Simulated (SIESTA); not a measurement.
## MoW: equation of state with LDA

The system is MoW.

```
W Mo
1.0
     1.57928   -2.23430    0.00000
     1.57928    2.23430    0.00000
     0.00000    0.00000    4.48659
W Mo
1 1
Cartesian
  1.5793 0.0000 2.2433
  0.0000 0.0000 0.0000
```

The cell comes from a database or a generator and needn't be the stable form of this composition.

- Program: SIESTA 5.4.2
- Task: equation of state
- Functional: LDA
- Potentials or basis: PseudoDojo 0.4 standard (LDA files)
- Basis: DZP (energy shift 0.003 Ry; two zetas on semicore shells)
- Grid cutoff: 800 Ry
- Energy shift: 0.003 Ry
- k mesh: 10 × 10 × 6
- Occupations: fermi-dirac, width 0.05 eV
- Spin: no spin polarisation

```yaml
Equilibrium_volume: 15.43 Å³/atom
Bulk_modulus_at_fixed_shape_and_positions: 322 GPa
Pressure_derivative_of_the_bulk_modulus: 4.3
```

Energy against volume, from the lowest point:
| volume (Å³/atom) | energy (meV/atom) |
| --- | --- |
| 14.881 | 20.85 |
| 15.198 | 3.37 |
| 15.515 | 0.00 |
| 15.831 | 9.35 |
| 16.148 | 30.14 |
| 16.465 | 61.13 |
| 16.781 | 101.24 |

All runs of the series together: 11 min on 1 thread of Arm Neoverse V2, with other jobs on the host.

Caveat: short orbitals over semicore shells can move pressures by several GPa; the cell was scaled at fixed shape and fractional positions, which overstates the stiffness of a crystal with free parameters, most of all of layers and chains; the basis of atomic orbitals isn't converged, which shifts pressures, moduli and gaps. Spin-orbit coupling is left out, which matters for the levels of W.
